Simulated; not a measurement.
# How much do the gradients of SiO2 depend on the method?

Cell: a Materials Project structure (computed, not necessarily an observed phase), its atoms then relaxed with PBE in this cell.

Space group R-3:H (No. 148); a = 12.4918, c = 7.1126 Å, γ = 120.00°.

| site | Wyckoff | site symmetry | x | y | z |
| --- | --- | --- | --- | --- | --- |
| Si | 18f | 1 | 0.5863 | 0.6878 | 0.6254 |
| O7 | 18f | 1 | 0.9561 | 0.6036 | 0.5843 |
| O8 | 18f | 1 | 0.4386 | 0.1972 | 0.3989 |

One atom of each set is listed; the run and its k-mesh use a cell of 18 atoms with edges of 7.59, 7.59, 7.59 Å.

First run. The numbers come from a DFT calculation (PBE, plane waves and PAW, scalar-relativistic, 420 eV cutoff, Γ-centred 4×4×4 k-points, Fermi–Dirac smearing 0.02 eV).

| site | V_zz (10²¹ V/m²) | η |
| --- | --- | --- |
| Si | -0.69 | 0.11 |
| O7 | 9.65 | 0.17 |
| O8 | 9.53 | 0.22 |

Second run. The same atoms and settings, except that the functional is r2SCAN and the cutoff is 500 eV.

Problem. What does the second run give?

Solution. 

```
site   V_zz     η  change of V_zz
  Si  -0.65  0.08           +0.04
  O7   9.53  0.17           -0.12
  O8   9.42  0.23           -0.11
```

The largest change of V_zz is on O7, from 9.65 to 9.53. In per cent, |V_zz| changes by -5 on Si, -1 on O (all sites that start above 0.5).

For the second run: The largest force is 0.3 eV/Å, so the atoms aren't at the calculated equilibrium and relaxing them would move these values.

Cost: of two timed runs behind this (inputs of 18 atoms), the shorter took 26 s of wall time and the longer 40 s, on one thread of Intel Xeon 6975P-C (Granite Rapids). Launch command: `dft run input.yaml --threads 1 --pin off --max-ram 2560MiB --backend cpu --events-out ev --progress --plain --runs-dir out`. The hosts were shared, so the times are rough. The program was a development build.
